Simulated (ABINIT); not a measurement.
Crystal: TlBr.

```
Tl Br
1.0
     3.98000    0.00000    0.00000
     0.00000    3.98000    0.00000
     0.00000    0.00000    3.98000
Tl Br
1 1
Direct
  0.00000 0.00000 0.00000
  0.50000 0.50000 0.50000
```

Base run:

| Item | Value |
| --- | --- |
| Program | ABINIT 10.8.3 (patched build) |
| Functional | AM05 |
| Potentials or basis | JTH PAW PBE v2.0 |
| Cutoff | 463 eV |
| k mesh | 7 × 7 × 7 |
| Occupations | fermi-dirac, width 0.05 eV |
| Spin | no spin polarisation |

Its results: band gap on the k mesh 2.27 eV, direct.

Question: After a change of settings the same cell gave: band gap on the k mesh 2.16 eV, direct. Which change was it?
A. functional from AM05 to SOGGA
B. functional from AM05 to BLYP
C. functional from AM05 to PBE; k mesh from 7 × 7 × 7 to 6 × 6 × 6
D. functional from AM05 to PBE; k mesh from 7 × 7 × 7 to 4 × 4 × 4

Answer: A.

Caveats: spin-orbit coupling is left out, which as a rule narrows the gap of such compounds by several tenths of an eV; an odd mesh through Γ misses points on the zone boundary, where band edges often lie.

Cost: 13 timed runs behind this (inputs of 2 atoms) took 8.9 s to 3.5 min of wall time each (median 39 s), on one thread of Arm Neoverse V1 or Arm Neoverse V2. Among them: PBE single point (2 runs), 8.9 to 14 s each; PBE band structure, 86 s. Each time covers all that its run computed. The hosts were shared, so the times are rough.
